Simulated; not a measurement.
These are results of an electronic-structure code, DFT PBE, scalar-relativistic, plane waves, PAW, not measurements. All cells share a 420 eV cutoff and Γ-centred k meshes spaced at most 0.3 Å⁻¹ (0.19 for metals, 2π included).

Temperature and zero-point effects are left out. Only the structures computed here compete, so a lower one can exist. For metals, differences of a few meV/atom aren't resolved. Spin–orbit coupling is left out. No run is spin-polarised.

3 distinct structures were compared, and only named types are asked about.

Task: Which is lower for AlIr, the caesium chloride or the nickel arsenide (Al on Ni sites) structure, and by how much?

Result: The caesium chloride structure, by 656 meV/atom. It takes 13.7 Å³/atom against 15.9.

Run times: 10 of the runs behind this (PBE cell relaxation) took 4 s to 2.6 min of wall time each (median 24 s), on 1 to 2 threads of various Arm Neoverse and Intel Xeon processors (where recorded). Some shared hosts; development build.
